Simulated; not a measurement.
## Bi: the effect of functional

Bi:

```
Bi
1.0
     3.21664    0.00000    0.00000
     0.00000    3.20002    0.00000
    -0.07991    0.00000    6.40064
Bi
2
Cartesian
  1.6907 0.0000 4.7978
  1.4460 0.0000 1.6029
```

This isn't the form of Bi at room conditions, which is rhombohedral.

The cell isn't the ideal one: volume scaled by 0.98.

Alike in all runs:

```yaml
Program: an electronic-structure code
Task: single point
Potentials_or_basis: all-electron LAPW, scalar-relativistic
Cutoff: 192 eV (chosen from the basis error)
Basis_error_allowed: 0.001 eV/atom
k_mesh: 8 × 8 × 4
Occupations: fermi-dirac, width 0.05 eV
Spin: no spin polarisation
```

```csv
functional,pressure (GPa),largest force (eV/Å)
LDA,-0.7,0.01
PBEsol,0.7,0.01
r2SCAN,?,?
```

Task: What does the run with functional r2SCAN give?

Result: Pressure 2.3 GPa; largest force 0.02 eV/Å.

Run times: 3 timed runs behind this (inputs of 2 atoms) took 21 to 25 s of wall time each, on one thread of Intel Xeon Platinum 8488C (Sapphire Rapids). The hosts were shared, and the program was a development build.
